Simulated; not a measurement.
# GaN (Fm-3m): notebook

Aim: see how the results for GaN move with the level of theory and the settings. Levels: RPBE+D3(BJ)-ATM, RPBE+D3(BJ)+ATM. Tasks: single point, equation of state.

Program: an electronic-structure code. These are calculated values, not measurements. Logs are shortened: lines on timing, memory, paths and dates and some standing lists are left out, and cuts for length are marked.

### Step 1. The structure

Symmetry: Fm-3m, No. 225, cubic system. The conventional cell has a = 4.270 Å, b = 4.270 Å, c = 4.270 Å, α = 90.00°, β = 90.00°, γ = 90.00°. Ga (site symmetry m-3m) is surrounded by 6 N at 2.14 Å. N (site symmetry m-3m) is surrounded by 6 Ga at 2.14 Å.

Measurements of this composition are mostly on another form, of space group No. 186.

### Step 2. Single point, RPBE+D3(BJ)-ATM, collinear spin, ferromagnetic start, 9.15 Å³/atom (volume scaled by 0.94)

Contents of input.yaml:

```yaml
crystal:
  lattice:
    - [0.0, 2.0916465448, 2.0916465448]
    - [2.0916465448, 0.0, 2.0916465448]
    - [2.0916465448, 2.0916465448, 0.0]
  atoms:
    - { symbol: Ga, position: [0.0, 0.0, 0.0], spin: 0.5 }
    - { symbol: "N", position: [0.5, 0.5, 0.5] }
hamiltonian:
  xc: rpbe
  pseudopotentials: { kind: nc, accuracy: standard }
  dispersion: d3bjatm
magnetization:
  spin_polarized: true
kpoints:
  mp_grid: { grid: [11, 11, 11] }
scf:
  occupations: { method: fermi_dirac, width: 0.05 }
output:
  forces: true
  stress: true
  eigenvalues: true
```

Potentials or basis: PseudoDojo standard (PBE files).

Launch:

```bash
> dft run input.yaml --threads 1 --pin off --max-ram 2560MiB --backend cpu --events-out ev --progress --plain --runs-dir out
```

Output:

```text
Warning: RAYON_NUM_THREADS=1 ignored (pool sized by the plan → 1); use --threads N
Engine: dft, aarch64-unknown-linux-gnu
Pseudopotentials: kind: nc
Pseudopotential: Ga, nc, valence charge 13, recommended cutoff 1088.45545 eV (normal), Ga.nc.paw (PseudoDojo's, or run here from an input of PseudoDojo's; its table is named by hamiltonian.pseudopotentials.accuracy)
Pseudopotential: N, nc, valence charge 5, recommended cutoff 1142.878222 eV (normal), N.nc.paw (PseudoDojo's, or run here from an input of PseudoDojo's; its table is named by hamiltonian.pseudopotentials.accuracy)
Functional definition: RPBE
  parameter kappa = 0.804
  parameter beta = 0.06672455060314922
  exchange = rpbe_x(kappa = kappa, mu = beta*pi^2/3)
  correlation = pbe_c(beta = beta)
Crystal: 2 atoms, lattice volume = 18.302 Å³
Basis set: ecut = 1142.878222 eV, 1639 PW (Γ), exchange–correlation on 72×72×72 points (8 copies of the dense FFT grid, shifted against one another)
Bands: 14, of which v1, the nominal top of the filled ones, is band 9 counted from 1 (8 counted from 0)
Symmetry: 48 space group operations
Space group: Fm-3m (ITA 225), of the structure as read, at distance tolerance 2.6e-5 Å
Magnetic group: BNS 225.116 (UNI 1618), of the structure as read, at distance tolerance 2.6e-5 Å
k-points: 56 of 1331
Non-local potential: Ga, projectors of the file, l = 0: 2, l = 1: 2, l = 2: 2
Non-local potential: N, projectors of the file, l = 0: 2, l = 1: 2
Initial density: superposition of atomic densities (chi_scale 0.1, normalization cell, long waves kept (reshape's long-wave potential 0.00 eV rms))
Starting moments: Σ|m| = 0.5 μB on 1 of 2 sites
Initial wavefunctions: pseudopotential atomic-orbital guess
Functional: x = rpbe, c = pbe(β = 0.06672455060314922)
SCF iter   1: F=—  HF=-2368.394269 eV  |F-HF|=—  |Δ(HF+E_count)|=         —  Δρ=7.37e-2 (↑5.80e-2 ↓7.37e-2)  dr2=1.92e0  dr2_m=2.57e-1  M=0.000 μB ∫|m|=0.028 μB  β_m=0.30  ethr=3.10e-3  ⟨swp⟩=5.4  Hψ=8612  notcnv=0
preconditioner: auto → none  [insulator: Δε(μ)=2.266 eV  Ē_g=21.295 eV  σ=0.050 eV  W_gap=1.00  n_scr=8 (ndim 8)  ℏωp=36.8 eV  f_vac=0.000  D(μ)=0.00/eV (n_scr^D=0)  ε∞_Penn≈4.0]
SCF iter   2: F=—  HF=-2367.934992 eV  |F-HF|=—  |Δ(HF+E_count)|=   4.59e-1  Δρ=4.29e-2 (↑2.65e-2 ↓4.29e-2)  dr2=1.86e-1  dr2_m=1.28e-1  M=0.000 μB ∫|m|=0.024 μB  β_m=0.30  ethr=3.10e-3  ⟨swp⟩=2.2  Hψ=3157  notcnv=0  defer=108
SCF iter   3: F=—  HF=-2367.925629 eV  |F-HF|=—  |Δ(HF+E_count)|=   9.36e-3  Δρ=2.72e-2 (↑1.83e-2 ↓2.72e-2)  dr2=3.92e-2  dr2_m=6.39e-2  M=0.000 μB ∫|m|=0.019 μB  β_m=0.30  ethr=1.03e-3  ⟨swp⟩=2.5  Hψ=2132  notcnv=0  defer=110
SCF iter   4: F=—  HF=-2367.936901 eV  |F-HF|=—  |Δ(HF+E_count)|=   1.13e-2  Δρ=1.50e-2 (↑1.50e-2 ↓1.30e-2)  dr2=1.86e-3  dr2_m=3.18e-2  M=0.000 μB ∫|m|=0.015 μB  β_m=0.30  ethr=2.18e-4  ⟨swp⟩=2.9  Hψ=2881  notcnv=0  defer=110
SCF iter   5: F=—  HF=-2367.940063 eV  |F-HF|=—  |Δ(HF+E_count)|=   3.16e-3  Δρ=9.88e-3 (↑9.88e-3 ↓9.59e-3)  dr2=5.70e-5  dr2_m=1.59e-2  M=0.000 μB ∫|m|=0.012 μB  β_m=0.30  ethr=1.04e-5  ⟨swp⟩=2.7  Hψ=2628  notcnv=0  defer=110
Mixer restart at iter 5: flushing history
spin-set hold released at iteration 5 (site moments contracting): the magnetisation degrees of freedom join the quasi-Newton model from the next iteration; the mixer history was flushed
SCF iter   6: F=—  HF=-2367.941631 eV  |F-HF|=—  |Δ(HF+E_count)|=   1.57e-3  Δρ=6.93e-3 (↑6.93e-3 ↓6.82e-3)  dr2=1.83e-5  dr2_m=7.91e-3  M=0.000 μB ∫|m|=0.009 μB  β_m=0.65  ethr=3.17e-7  ⟨swp⟩=2.0  Hψ=2436  notcnv=0  defer=110
SCF iter   7: F=—  HF=-2367.943255 eV  |F-HF|=—  |Δ(HF+E_count)|=   1.62e-3  Δρ=4.24e-4 (↑4.24e-4 ↓5.97e-5)  dr2=3.61e-5  dr2_m=6.72e-6  M=-0.000 μB ∫|m|=0.002 μB  β_m=0.56  ethr=1.01e-7  ⟨swp⟩=2.1  Hψ=2472  notcnv=0  defer=110
SCF iter   8: F=—  HF=-2367.943247 eV  |F-HF|=—  |Δ(HF+E_count)|=   7.72e-6  Δρ=1.94e-4 (↑1.09e-4 ↓1.94e-4)  dr2=1.34e-6  dr2_m=3.79e-6  M=-0.000 μB ∫|m|=0.001 μB  β_m=0.65  ethr=1.01e-7  ⟨swp⟩=2.2  Hψ=2213  notcnv=0  defer=110
SCF iter   9: F=—  HF=-2367.943249 eV  |F-HF|=—  |Δ(HF+E_count)|=   2.12e-6  Δρ=8.71e-5 (↑8.71e-5 ↓7.98e-5)  dr2=1.22e-8  dr2_m=1.17e-6  M=-0.000 μB ∫|m|=0.001 μB  β_m=0.82  ethr=5.56e-10  ⟨swp⟩=8.2  Hψ=7849  notcnv=0
SCF iter  10: F=—  HF=-2367.943250 eV  |F-HF|=—  |Δ(HF+E_count)|=   1.11e-6  Δρ=2.09e-5 (↑2.09e-5 ↓2.09e-5)  dr2=2.05e-9  dr2_m=7.22e-8  M=-0.000 μB ∫|m|=0.000 μB  β_m=0.84  ethr=6.75e-11  ⟨swp⟩=5.4  Hψ=7102  notcnv=0
SCF iter  11: F=—  HF=-2367.943250 eV  |F-HF|=—  |Δ(HF+E_count)|=   6.97e-8  Δρ=2.99e-6 (↑2.99e-6 ↓2.52e-6)  dr2=1.79e-10  dr2_m=1.17e-9  M=-0.000 μB ∫|m|=0.000 μB  β_m=0.76  ethr=1.14e-11  ⟨swp⟩=4.0  Hψ=4639  notcnv=0
SCF iter  12: F=-2367.943250 eV  HF=-2367.943250 eV  |F-HF|=3.64e-12  |Δ(HF+E_count)|=   1.11e-9  Δρ=1.79e-7 (↑1.79e-7 ↓1.61e-7)  dr2=6.47e-13  dr2_m=4.39e-12  M=-0.000 μB ∫|m|=0.000 μB  ethr=1.00e-12  ⟨swp⟩=3.0  Hψ=3677  notcnv=0
WARN: the starting moments were not kept: the SCF closed with an absolute magnetisation of 1.4e-6 μB, where they sum to 0.5 μB in size (1 site). That is at most 0.1 of that sum. Measured as dr2_m measures the in/out step, that magnetisation stands 9.6e-13 eV from none, at or under the dr2_threshold of 1.0e-7 eV: it is no larger than a step whose dr2_m would equal this threshold. The system may hold no moment; this SCF shows only that its start led to no more than that. To try another start: raise the starting moments (crystal.atoms[].spin, magnetization.per_species, magnetization.initial_magnetization, or on a non-collinear deck that types none of these the spinor_matrix: blocks that start its atoms; where the total moment is fixed, keep their sum and leave initial_magnetization as it is; typed ones take the place of any that the run laid by itself, positive ones on a crystal's lanthanoids without a Hubbard term where scf.initial_density.shell_occupations: [] is typed) or, if the notice of its spin-set hold's release reads "site moments contracting" or "site moments show no strong build", lengthen the hold (scf.mixing.spin_hold: { on: { confirm: 4 } }). Each may lead to a state that holds a moment. A second SCF, from the converged charge density, with the starting moments and any scf.initial_density.shell_occupations laid on it anew, would have followed, and was not run: the deck does not ask for one (magnetization.retry_lost_moments is false, the default). To let it run, set magnetization.retry_lost_moments: true and run the deck again, where that key's refused combinations let it; where memory then withholds it, that run's warning says so.
SCF 1 converged in 12 iterations: F = -2367.943250 eV  dr2 = 6.47e-13
SCF converged after 12 iterations
Magnetization: -0.0000 μB (9.0000 up, 9.0000 down)
Absolute magnetization: 0.0000 μB (∫|ρ↑−ρ↓|)
Spin contamination: 0.0000 ħ² per cell (⟨S²⟩ above its minimum at these occupations)
Per-site moments (μB) at R_I (Å): [(1.0597746745745044e-7, 0.8628041997300001), (-6.966158857681755e-7, 0.8628041997300001)]
Free energy (F): -2367.943250 eV
Harris-Foulkes:  -2367.943250 eV  (|F-HF|=3.64e-12)
Internal energy: -2367.943250 eV  (E = F + TS)
E sigma→0 (E₀):  -2367.943250 eV
Entropy (-TS):   -0.000000 eV (-0.000 meV/atom)
Fermi energy:    15.652907 eV
--- Per-component energies (eV) ---
  E_band       = 78.863479
  E_kinetic    = 1923.754509
  E_local      = -1246.903748  (includes V_loc(G=0)·N_el)
  E_nonlocal   = -1082.876374
  E_hartree    = 474.751828
  E_xc         = -659.037841
  E_vxc        = -464.614537  (∫ρ·V_xc dr)
  E_ewald      = -1774.664693
  E_disp       = -2.966931  (pairwise vdW)
  E_smearing   = -0.000000  (= −TS)
  E_closure    = 0.000000  (closes the sum)
  Σ components = -2367.943250   (vs F -2367.943250, Δ=0.00e0)
--- Forces (eV/Å), atoms counted from 1 ---
  atom   1  Ga    -0.00000000    -0.00000000    -0.00000000
  atom   2  N      0.00000000    -0.00000000    -0.00000000
  max |Σ_I F_I| component: 1.68e-29 eV/Å
--- Stress (GPa, compression-positive) ---
       -7.669115      -0.000000      -0.000000
       -0.000000      -7.669115      -0.000000
        0.000000       0.000000      -7.669115
  P = ⅓ Tr σ = -7.6691 GPa (-76.691 kbar)
--- Band table (eV; the first three rows and the last of 112) ---
  k-point 0 ↑: bands = ["-2.5218", "0.8302", "0.8302", "0.8302", "0.9492", "0.9492", "14.5061", "14.5061", "14.5061", "17.7605", "29.8960", "29.8960", "29.8960", "31.3478"]
  k-point 1 ↑: bands = ["-2.3565", "0.8233", "0.8395", "0.8395", "0.9369", "0.9369", "13.5368", "14.5238", "14.5238", "18.5410", "27.7957", "29.4289", "29.4289", "31.3057"]
  k-point 2 ↑: bands = ["-1.8741", "0.8050", "0.8332", "0.8332", "0.9357", "0.9357", "11.7157", "14.5781", "14.5781", "19.7168", "25.8393", "27.9300", "27.9300", "31.0141"]
  k-point 55 ↓: bands = ["-0.5818", "0.7945", "0.8676", "0.8732", "1.1156", "3.6580", "9.3310", "9.3577", "11.1232", "20.3951", "24.7161", "25.8754", "26.1474", "33.2408"]
```

Run time: 18 s. Hardware: 1 thread of Arm Neoverse N1, shared host; peak memory 0.36 GiB.

Results:

- Free energy: -2367.9433 eV
- Pressure: -7.7 GPa
- Band gap on the k mesh: 1.18 eV, indirect (least direct gap 3.25 eV)
- Net moment: 0.00 μB per cell
- Absolute moment: 0.00 μB per cell

Caveat: the potentials were made for another functional, which shifts forces and pressure; odd divisions of the mesh miss points on the zone boundary, where band edges often lie, so the gap on the mesh can be too wide; the starting moments weren't kept.

### Step 3. Single point, RPBE+D3(BJ)-ATM, collinear spin, ferromagnetic start, 9.35 Å³/atom (volume scaled by 0.96)

Edit input.yaml of step 2 so:

```diff
@@ -2,5 +2,5 @@
   lattice:
-    - [0.0, 2.0916465448, 2.0916465448]
-    - [2.0916465448, 0.0, 2.0916465448]
-    - [2.0916465448, 2.0916465448, 0.0]
+    - [0.0, 2.1063769354, 2.1063769354]
+    - [2.1063769354, 0.0, 2.1063769354]
+    - [2.1063769354, 2.1063769354, 0.0]
   atoms:
```

Potentials or basis: PseudoDojo standard (PBE files).

Launch:

```bash
> dft run input.yaml --threads 1 --pin off --max-ram 2560MiB --backend cpu --events-out ev --progress --plain --runs-dir out
```

It took 18 s on 1 thread of Arm Neoverse N1, shared host; peak memory 0.36 GiB.

The run converged. Its results:

| Property | Result |
| --- | --- |
| Free energy | -2367.9186 eV |
| Pressure | -12.5 GPa |
| Band gap on the k mesh | 1.04 eV, indirect (least direct gap 2.98 eV) |
| Net moment | 0.00 μB per cell |
| Absolute moment | 0.00 μB per cell |

Caveat: the potentials were made for another functional, which shifts forces and pressure; odd divisions of the mesh miss points on the zone boundary, where band edges often lie, so the gap on the mesh can be too wide; the starting moments weren't kept.

### Step 4. Single point, RPBE+D3(BJ)-ATM, collinear spin, ferromagnetic start, 9.54 Å³/atom (volume scaled by 0.98)

Edit input.yaml of step 3 so:

```diff
@@ -2,5 +2,5 @@
   lattice:
-    - [0.0, 2.1063769354, 2.1063769354]
-    - [2.1063769354, 0.0, 2.1063769354]
-    - [2.1063769354, 2.1063769354, 0.0]
+    - [0.0, 2.120904132, 2.120904132]
+    - [2.120904132, 0.0, 2.120904132]
+    - [2.120904132, 2.120904132, 0.0]
   atoms:
@@ -22 +22,5 @@
   eigenvalues: true
+  write_density: true
+  write_potential: true
+  elf: true
+  volumetric_format: npy
```

Launch:

```bash
> dft run input.yaml --threads 1 --pin off --max-ram 2560MiB --backend cpu --events-out ev --progress --plain --runs-dir out
```

Wall time 25 s (1 thread of Arm Neoverse N1, shared host); peak memory 0.36 GiB.

The run converged. Its results:

```yaml
Free_energy: -2367.8828 eV
Pressure: -16.8 GPa
Band_gap_on_the_k_mesh: 0.90 eV, indirect (least direct gap 2.72 eV)
Net_moment: 0.00 μB per cell
Absolute_moment: 0.00 μB per cell
```

Caveat: the potentials were made for another functional, which shifts forces and pressure; odd divisions of the mesh miss points on the zone boundary, where band edges often lie, so the gap on the mesh can be too wide; the starting moments weren't kept.

### Step 5. Single point, RPBE+D3(BJ)-ATM, collinear spin, ferromagnetic start, 9.74 Å³/atom

Edit input.yaml of step 4 so:

```diff
@@ -2,5 +2,5 @@
   lattice:
-    - [0.0, 2.120904132, 2.120904132]
-    - [2.120904132, 0.0, 2.120904132]
-    - [2.120904132, 2.120904132, 0.0]
+    - [0.0, 2.135235, 2.135235]
+    - [2.135235, 0.0, 2.135235]
+    - [2.135235, 2.135235, 0.0]
   atoms:
```

Launch:

```bash
> dft run input.yaml --threads 1 --pin off --max-ram 2560MiB --backend cpu --events-out ev --progress --plain --runs-dir out
```

Run time: 25 s. Hardware: 1 thread of Arm Neoverse N1, shared host; peak memory 0.36 GiB.

The run converged. Its results:

```
Free energy            : -2367.8371 eV
Pressure               : -20.6 GPa
Band gap on the k mesh : 0.77 eV, indirect (least direct gap 2.48 eV)
Net moment             : 0.00 μB per cell
Absolute moment        : 0.00 μB per cell
```

Caveat: the potentials were made for another functional, which shifts forces and pressure; odd divisions of the mesh miss points on the zone boundary, where band edges often lie, so the gap on the mesh can be too wide; the starting moments weren't kept.

### Step 6. Single point, RPBE+D3(BJ)-ATM, collinear spin, ferromagnetic start, 9.93 Å³/atom (volume scaled by 1.02)

Edit input.yaml of step 5 so:

```diff
@@ -2,5 +2,5 @@
   lattice:
-    - [0.0, 2.135235, 2.135235]
-    - [2.135235, 0.0, 2.135235]
-    - [2.135235, 2.135235, 0.0]
+    - [0.0, 2.1493760412, 2.1493760412]
+    - [2.1493760412, 0.0, 2.1493760412]
+    - [2.1493760412, 2.1493760412, 0.0]
   atoms:
@@ -22,5 +22 @@
   eigenvalues: true
-  write_density: true
-  write_potential: true
-  elf: true
-  volumetric_format: npy
```

Potentials or basis: PseudoDojo standard (PBE files).

Launch:

```bash
> dft run input.yaml --threads 1 --pin off --max-ram 2560MiB --backend cpu --events-out ev --progress --plain --runs-dir out
```

It took 18 s on 1 thread of Arm Neoverse N1, shared host; peak memory 0.37 GiB.

Results (log left out):

```
Free energy            : -2367.7828 eV
Pressure               : -24.0 GPa
Band gap on the k mesh : 0.65 eV, indirect (least direct gap 2.24 eV)
Net moment             : 0.00 μB per cell
Absolute moment        : 0.00 μB per cell
```

Caveat: the potentials were made for another functional, which shifts forces and pressure; odd divisions of the mesh miss points on the zone boundary, where band edges often lie, so the gap on the mesh can be too wide; the starting moments weren't kept.

### Step 7. Single point, RPBE+D3(BJ)-ATM, collinear spin, ferromagnetic start, 10.12 Å³/atom (volume scaled by 1.04)

Edit input.yaml of step 6 so:

```diff
@@ -2,5 +2,5 @@
   lattice:
-    - [0.0, 2.1493760412, 2.1493760412]
-    - [2.1493760412, 0.0, 2.1493760412]
-    - [2.1493760412, 2.1493760412, 0.0]
+    - [0.0, 2.1633334196, 2.1633334196]
+    - [2.1633334196, 0.0, 2.1633334196]
+    - [2.1633334196, 2.1633334196, 0.0]
   atoms:
@@ -22 +22,5 @@
   eigenvalues: true
+  write_density: true
+  write_potential: true
+  elf: true
+  volumetric_format: npy
```

Launch:

```bash
> dft run input.yaml --threads 1 --pin off --max-ram 2560MiB --backend cpu --events-out ev --progress --plain --runs-dir out
```

Wall time 25 s (1 thread of Arm Neoverse N1, shared host); peak memory 0.37 GiB.

Results (log left out):

```
Free energy            : -2367.7208 eV
Pressure               : -27.0 GPa
Band gap on the k mesh : 0.53 eV, indirect (least direct gap 2.01 eV)
Net moment             : 0.00 μB per cell
Absolute moment        : 0.00 μB per cell
```

Caveat: the potentials were made for another functional, which shifts forces and pressure; odd divisions of the mesh miss points on the zone boundary, where band edges often lie, so the gap on the mesh can be too wide; the starting moments weren't kept.

### Step 8. Single point, RPBE+D3(BJ)-ATM, collinear spin, ferromagnetic start, 10.32 Å³/atom (volume scaled by 1.06)

Edit input.yaml of step 7 so:

```diff
@@ -2,5 +2,5 @@
   lattice:
-    - [0.0, 2.1633334196, 2.1633334196]
-    - [2.1633334196, 0.0, 2.1633334196]
-    - [2.1633334196, 2.1633334196, 0.0]
+    - [0.0, 2.1771129849, 2.1771129849]
+    - [2.1771129849, 0.0, 2.1771129849]
+    - [2.1771129849, 2.1771129849, 0.0]
   atoms:
@@ -22,5 +22 @@
   eigenvalues: true
-  write_density: true
-  write_potential: true
-  elf: true
-  volumetric_format: npy
```

Launch:

```bash
> dft run input.yaml --threads 1 --pin off --max-ram 2560MiB --backend cpu --events-out ev --progress --plain --runs-dir out
```

It took 18 s on 1 thread of Arm Neoverse N1, shared host; peak memory 0.37 GiB.

The run converged. Its results:

* Free energy: -2367.6520 eV
* Pressure: -29.6 GPa
* Band gap on the k mesh: 0.42 eV, indirect (least direct gap 1.80 eV)
* Net moment: 0.00 μB per cell
* Absolute moment: 0.00 μB per cell

Caveat: the potentials were made for another functional, which shifts forces and pressure; odd divisions of the mesh miss points on the zone boundary, where band edges often lie, so the gap on the mesh can be too wide; the starting moments weren't kept.

### Step 9. Equation of state, RPBE+D3(BJ)+ATM, collinear spin, ferromagnetic start

Potentials or basis: PseudoDojo standard.

No new run: the results of the series are fitted here.

Results:

```
Equilibrium volume : 8.89 Å³/atom (rough: see the caveat)
Bulk modulus       : 280 GPa (rough)
```

Energy against volume, from the lowest point:
```tsv
volume (Å³/atom)	energy (meV/atom)
9.151	0.00
9.346	12.33
9.540	30.23
9.735	53.05
9.930	80.23
10.124	111.25
10.319	145.64
```

Caveat: the potentials were made for another functional, which shifts forces and pressure; the minimum lies near or beyond the end of the volumes run.

### Step 10. For comparison

An earlier run on the cell as given: functional PBE; potentials or basis built-in PAW; cutoff 420 eV (not typed: the program's choice for these potentials); k mesh 11 × 11 × 11; occupations fermi-dirac, width 0.05 eV; no spin polarisation.

* Pressure: -0.3 GPa
* Band gap on the k mesh: 0.55 eV, indirect (least direct gap 2.36 eV)
